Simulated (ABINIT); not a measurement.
# BiTe3 (R3m) in ABINIT: settings compared, part 2 of 2

ABINIT 10.8.3 (patched build). Earlier steps stand in the parts before.

### 3 Band structure, PBE

File run.abi:

```
# Datasets: ground state, then fixed potential
ndtset 2

# Pseudopotentials
pp_dirpath "./"
pseudos "Bi.GGA_PBE-JTH.xml, Te.GGA_PBE-JTH.xml"

# Structure
acell 3*1.0
rprim
     4.0787833356     2.3548866567    15.6687178774
    -4.0787833356     2.3548866567    15.6687178774
     0.0000000000    -4.7097733135    15.6687178774
ntypat 2
znucl 83 52
natom 4
typat 1 2 2 2
xcart
     0.0000000000     0.0000000000    15.1096937062
     0.0000000000     0.0000000000     4.8460667032
     0.0000000000     0.0000000000     0.5652252012
     0.0000000000     0.0000000000    19.3156875810 Angstrom

# Plane-wave basis
ecut 22.0
pawecutdg 44.0
pawxcdev 0

# Exchange and correlation
ixc 11

# Bands and occupations
occopt 3
tsmear 0.00183747

# SCF cycle
nstep 100

# Output
iomode 3
prtwf 0
prteig 0
prtebands 0
prtden1 1
prtvha1 1
prtvclmb1 1
prtpot1 1

# Dataset 1
kptopt1 1
ngkpt1 7 7 7
nshiftk1 1
shiftk1 0.0 0.0 0.0
nband1 21
tolvrs1 1.0e-9

# Dataset 2: bands along G-L-B1
iscf2 -2
getden2 1
nband2 27
nbdbuf2 4
tolwfr2 1.0e-11
kptopt2 -2
ndivsm2 5
prteig2 1
prtvol2 -3
kptbounds2
     0.0000000000     0.0000000000     0.0000000000
     0.5000000000     0.0000000000     0.0000000000
     0.5000000000     0.1817251710    -0.1817251710
```

Potentials or basis: JTH PAW PBE v2.0.

On the command line:

```
mpirun --bind-to none -np 4 abinit run.abi > log 2>&1
```

run.abo:

```text
.Version 10.8.3 of ABINIT
 DATASET    1 : space group R3 m (#160); Bravais hR (rhombohedral)
================================================================================
 Values of the parameters that define the memory need for DATASET  1.
     intxc =       0    ionmov =       0      iscf =      17    lmnmax =      18
     lnmax =       6     mgfft =      72  mpssoang =       3    mqgrid =    3001
     natom =       4  nloc_mem =       2    nspden =       1   nspinor =       1
    nsppol =       1      nsym =       6    n1xccc =       1    ntypat =       2
    occopt =       3   xclevel =       2
       mpw =        4477          nfft =      373248          nkpt =          44
Pmy_natom=         1
 PAW method is used; the additional fine FFT grid is defined by:
   mgfftf=       100    nfftf =   1000000
================================================================================
================================================================================

 DATASET    2 : space group R3 m (#160); Bravais hR (rhombohedral)
================================================================================
 Values of the parameters that define the memory need for DATASET  2.
     intxc =       0    ionmov =       0      iscf =      -2    lmnmax =      18
     lnmax =       6     mgfft =      72  mpssoang =       3    mqgrid =    3001
     natom =       4  nloc_mem =       2    nspden =       1   nspinor =       1
    nsppol =       1      nsym =       6    n1xccc =       1    ntypat =       2
    occopt =       3   xclevel =       2
       mpw =        4479          nfft =      373248          nkpt =          14
Pmy_natom=         1
 PAW method is used; the additional fine FFT grid is defined by:
   mgfftf=       100    nfftf =   1000000
================================================================================
================================================================================

--------------------------------------------------------------------------------
------------- Echo of variables that govern the present computation ------------
--------------------------------------------------------------------------------
 -outvars: echo values of preprocessed input variables --------
            acell      1.0000000000E+00  1.0000000000E+00  1.0000000000E+00 Bohr
              amu      2.08980370E+02  1.27600000E+02
             ecut      2.20000000E+01 Hartree
           getden1          0
           getden2          1
             iscf1         17
             iscf2         -2
              ixc          11
           jdtset        1    2
           kptopt1          1
           kptopt2         -2
         kptrlatt        7    0    0      0    7    0      0    0    7
          kptrlen1     5.71029667E+01
          kptrlen2     3.00000000E+01
            natom           4
            nband1         21
            nband2         27
           nbdbuf1          0
           nbdbuf2          4
           ndtset           2
           ndivsm1          0
           ndivsm2          5
            ngfft          72      72      72
          ngfftdg         100     100     100
             nkpt1         44
             nkpt2         14
            nstep         100
             nsym           6
           ntypat           2
           occopt           3
        pawecutdg      4.40000000E+01 Hartree
         pawxcdev           0
        prtebands           0
           prteig1          0
[... 445 lines left out ...]
lattice_vectors:
- [  4.0787833,   2.3548867,  15.6687179, ]
- [ -4.0787833,   2.3548867,  15.6687179, ]
- [  0.0000000,  -4.7097733,  15.6687179, ]
lattice_lengths: [  16.36126,   16.36126,   16.36126, ]
lattice_angles: [ 28.872,  28.872,  28.872, ] # degrees, (23, 13, 12)
lattice_volume:   9.0299502E+02
convergence: {deltae:  0.000E+00, res2:  0.000E+00, residm:  9.980E-12, diffor:  0.000E+00, }
etotal    :  -9.71109876E+01
entropy   :   0.00000000E+00
fermie    :  -1.32137533E-01
cartesian_stress_tensor: null
pressure_GPa: null
xred      :
- [  6.0744E-01,   6.0744E-01,   6.0744E-01, Bi]
- [  1.9482E-01,   1.9482E-01,   1.9482E-01, Te]
- [  2.2723E-02,   2.2723E-02,   2.2723E-02, Te]
- [  7.7652E-01,   7.7652E-01,   7.7652E-01, Te]
cartesian_forces: null
force_length_stats: {min: null, max: null, mean: null, }
...

 Integrated electronic density in atomic spheres:
 ------------------------------------------------
 Atom  Sphere_radius  Integrated_density
    1        2.41231         12.10104770
    2        2.31107          3.04749941
    3        2.31107          3.04300420
    4        2.31107          3.01158476

================================================================================

 ----iterations are completed or convergence reached----

 Mean square residual over all n,k,spin=   59.371E-13; max=  99.804E-13
 reduced coordinates (array xred) for    4 atoms
       0.607435000419      0.607435000419      0.607435000406
       0.194820000138      0.194820000138      0.194820000126
       0.022723000020      0.022723000020      0.022723000007
       0.776523000531      0.776523000531      0.776523000518

 cartesian coordinates (angstrom) at end:
    1     -0.00000000000000     0.00000000000000    15.10969370620000
    2     -0.00000000000000     0.00000000002183     4.84606670320000
    3     -0.00000000000000     0.00000000003094     0.56522520120000
    4      0.00000000000000    -0.00000000000895    19.31568758100000
 length scales=  1.000000000000  1.000000000000  1.000000000000 bohr
              =  0.529177210544  0.529177210544  0.529177210544 angstroms
 Eigenvalues (hartree) for nkpt=  14  k points:
 kpt#   1, nband= 27, wtk=  1.00000, kpt=  0.0000  0.0000  0.0000 (reduced coord)
  -0.97912   -0.97901   -0.97901   -0.97875   -0.97875   -0.62380   -0.55771   -0.55211
  -0.43600   -0.25916   -0.20900   -0.20900   -0.17033   -0.17033   -0.16707   -0.14841
  -0.14786   -0.14786   -0.07595   -0.07595   -0.03613    0.00212    0.08242    0.09922
   0.09922    0.11954    0.12211
 kpt#   2, nband= 27, wtk=  1.00000, kpt=  0.0625  0.0000  0.0000 (reduced coord)
  -0.97911   -0.97902   -0.97899   -0.97876   -0.97875   -0.62255   -0.55792   -0.55024
  -0.43821   -0.25817   -0.21148   -0.21113   -0.19056   -0.18451   -0.17531   -0.14416
  -0.13187   -0.13024   -0.07682   -0.07327   -0.04026    0.00630    0.07441    0.09770
   0.09997    0.11831    0.12395
 kpt#   3, nband= 27, wtk=  1.00000, kpt=  0.1250  0.0000  0.0000 (reduced coord)
  -0.97909   -0.97903   -0.97895   -0.97879   -0.97874   -0.61881   -0.55759   -0.54575
  -0.44466   -0.25586   -0.22404   -0.21651   -0.21581   -0.20241   -0.18584   -0.13702
  -0.12036   -0.11100   -0.07099   -0.06725   -0.04971    0.01690    0.05551    0.10383
   0.10651    0.11885    0.12538
 kpt#   4, nband= 27, wtk=  1.00000, kpt=  0.1875  0.0000  0.0000 (reduced coord)
  -0.97913   -0.97900   -0.97890   -0.97881   -0.97870   -0.61265   -0.55613   -0.53969
[... 39 lines left out ...]
  -0.97925   -0.97902   -0.97887   -0.97866   -0.97847   -0.55028   -0.54573   -0.52683
  -0.51539   -0.32092   -0.30231   -0.28141   -0.27088   -0.20111   -0.19512   -0.16853
  -0.16411   -0.11206   -0.06618   -0.01086   -0.00873    0.05860    0.08551    0.13350
   0.14734    0.16533    0.20095
 kpt#  13, nband= 27, wtk=  1.00000, kpt=  0.5000  0.1454 -0.1454 (reduced coord)
  -0.97918   -0.97909   -0.97879   -0.97864   -0.97855   -0.54426   -0.53918   -0.53085
  -0.52315   -0.31455   -0.30485   -0.28153   -0.27628   -0.21672   -0.21297   -0.16333
  -0.15260   -0.10032   -0.05669   -0.01303   -0.00864    0.09068    0.09394    0.11200
   0.13263    0.15339    0.18970
 kpt#  14, nband= 27, wtk=  1.00000, kpt=  0.5000  0.1817 -0.1817 (reduced coord)
  -0.97916   -0.97911   -0.97878   -0.97864   -0.97857   -0.54229   -0.53800   -0.53259
  -0.52492   -0.30707   -0.30630   -0.27891   -0.27466   -0.23199   -0.22711   -0.15647
  -0.14161   -0.09203   -0.04801   -0.02099   -0.01395    0.08283    0.09003    0.12384
   0.14127    0.15732    0.17049

== END DATASET(S) ==============================================================
================================================================================

 -outvars: echo values of variables after computation  --------
            acell      1.0000000000E+00  1.0000000000E+00  1.0000000000E+00 Bohr
           etotal1    -9.7110987561E+01
            fcart1     1.0787535576E-19 -1.7347057899E-20 -6.7720167218E-04
                      -3.8862017438E-19 -1.3104359918E-19  1.4215527459E-03
                       1.4367962985E-19 -3.6193275852E-20 -5.3783342843E-04
                       1.3706518877E-19  1.8458393293E-19 -2.0651764532E-04
            rprim      4.0787833356E+00  2.3548866567E+00  1.5668717877E+01
                      -4.0787833356E+00  2.3548866567E+00  1.5668717877E+01
                       0.0000000000E+00 -4.7097733135E+00  1.5668717877E+01
           strten1     6.3558181745E-07  6.3558232862E-07  8.5658049455E-06
                       3.0861114783E-14  0.0000000000E+00  0.0000000000E+00
           xangst     -1.1780130054E-17  2.0791155055E-16  1.5109693706E+01
                      -2.6359660660E-17  2.1834956936E-11  4.8460667032E+00
                      -3.4120806087E-18  3.0941973868E-11  5.6522520120E-01
                       2.5945343031E-17 -8.9473461006E-12  1.9315687581E+01
             xred      6.0743500042E-01  6.0743500042E-01  6.0743500041E-01
                       1.9482000014E-01  1.9482000014E-01  1.9482000013E-01
                       2.2723000020E-02  2.2723000020E-02  2.2723000007E-02
                       7.7652300053E-01  7.7652300053E-01  7.7652300052E-01
 Calculation completed.
```

Hardware: 4 MPI ranks of Intel Xeon Platinum 8488C (Sapphire Rapids), shared host.

Results:

```
Free energy                                           : -2642.5246 eV
Pressure                                              : -0.1 GPa
Largest force                                         : 0.073 eV/Å
Band gap on the k mesh                                : none (metal or under the smearing width)
Valence electrons inside the program's atomic spheres : Bi 12.10; Te 3.05, 3.04, 3.01
```

Forces in eV/Å, atoms in the order of the input:
```
Bi   0.000  0.000 -0.035
Te   0.000  0.000  0.073
Te   0.000  0.000 -0.028
Te   0.000  0.000 -0.011
```

Stress tensor (GPa, compression positive):
```
-0.02  0.00  0.00
 0.00 -0.02  0.00
 0.00  0.00 -0.25
```

Levels at the corners of the path, in eV from the Fermi level:
```
point  band 14  band 15  band 16  band 17  band 18  band 19  band 20  band 21
    Γ    -1.04    -0.95    -0.44    -0.43    -0.43     1.53     1.53     2.61
    L    -2.42    -1.98    -0.87    -0.67     0.56     1.80     2.41     2.60
   B1    -2.72    -2.58    -0.66    -0.26     1.09     2.29     3.02     3.22
```

Caveat: spin-orbit coupling is left out, which moves the levels of the heavy elements.
